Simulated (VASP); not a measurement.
# LaFeO3: single point with r2SCAN

The system is LaFeO3.

```
CELL_PARAMETERS angstrom
3.85184 0.00000 0.00000
0.00000 3.85184 0.00000
0.00000 0.00000 3.85184
ATOMIC_POSITIONS crystal
Fe 0.50000 0.50000 0.50000
O 0.50000 0.50000 0.00000
O 0.00000 0.50000 0.50000
O 0.50000 0.00000 0.50000
La 0.00000 0.00000 0.00000
```

Measurements of this composition are mostly on another form, of space group No. 62.

- Program: VASP 6.6.1
- Task: single point
- Functional: r2SCAN
- Potentials or basis: VASP PAW PBE potentials, release 64 (Fe, O, La)
- Cutoff: 520 eV
- k mesh: 9 × 9 × 9
- Occupations: gaussian, width 0.0191 eV
- Spin: no spin polarisation

- Pressure: -8.7 GPa
- Band gap on the k mesh: none (metal or under the smearing width)
- Valence electrons inside the program's atomic spheres: Fe 7.29; O 5.05; La 8.36

Levels at points of the mesh, in eV from the Fermi level:
```csv
k point,band 16,band 17,band 18,band 19,band 20,band 21,band 22,band 23
"(0.00, 0.00, 0.00)",-1.73,-1.58,-1.58,-1.58,0.59,0.59,2.46,2.46
```

It took 4.5 min on 1 thread of Intel(R) Xeon(R) Platinum 8259CL CPU @ 2.50GHz (Skylake/Cascade Lake), on a shared host, peak memory 0.22 GiB.

Caveat: the PAW data sets were made with another functional, which shifts forces and pressure a little; an odd number of electrons without spin polarisation forces a metal; a magnetic or distorted state may lie lower; the run has no spin polarisation; semilocal functionals often make such compounds metallic where correlation or magnetic order opens a gap, which also shifts bond lengths; tetrahedron occupations give inexact forces and stress in metals. Spin polarisation is off, so any magnetic state and its effect on volume and gap are missing.
